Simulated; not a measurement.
All cells below were computed with PBE (plane-wave PAW, no spin polarisation, atoms fixed as given).

Task: Rank them by formation energy per atom at these unrelaxed geometries, against the elements' usual phases, most negative first.
A.
BaTiO3 (420 eV, 6×6×6 mesh on the cell that ran, as a rule the primitive one, fermi-dirac 0.1 eV)
Space group R3m:H (No. 160). a = 5.669 Å, b = 5.669 Å, c = 6.972 Å, α = 90.00°, β = 90.00°, γ = 120.00°
| atom | site | symmetry | x | y | z |
| --- | --- | --- | --- | --- | --- |
| Ba | 3a | 3m | 0.0000 | 0.0000 | 0.0000 |
| Ti | 3a | 3m | 0.3333 | 0.6667 | 0.1514 |
| O | 9b | .m | 0.4968 | 0.9937 | 0.0120 |
B.
Na2CuP (420 eV, 5×5×5 mesh on the cell that ran, as a rule the primitive one, fermi-dirac 0.1 eV)
Space group Cmcm (No. 63). a = 8.744 Å, b = 7.040 Å, c = 5.346 Å, α = 90.00°, β = 90.00°, γ = 90.00°
```
atom  site  symmetry       x       y       z
  Cu    4b     2/m..  0.5000  0.0000  0.0000
   P    4c       m2m  0.5000  0.7405  0.2500
  Na    8g       ..m  0.8273  0.8588  0.2500
```
C.
Ta3Au (420 eV, 7×7×7 mesh on the cell that ran, as a rule the primitive one, fermi-dirac 0.1 eV)
Space group Pm-3n (No. 223). a = 5.221 Å, b = 5.221 Å, c = 5.221 Å, α = 90.00°, β = 90.00°, γ = 90.00°
```csv
atom,site,symmetry,x,y,z
Ta,6c,-4m.2,0.2500,0.0000,0.5000
Au,2a,m-3.,0.0000,0.0000,0.0000
```

Result: A (-3.10 eV), B (-0.38 eV), C (-0.05 eV).

Origins: Na2CuP, a database entry at a rescaled volume; BaTiO3, a database entry at a rescaled volume; Ta3Au, a database entry at a rescaled volume. Caveats for one or more cells: many states at the Fermi level without spin polarisation, so a magnetic state may lie lower.

Cost: 3 timed runs behind this (inputs of 5 to 8 atoms) took 39 s to 1.7 min of wall time each, on one thread (processor not recorded). The program was a development build.
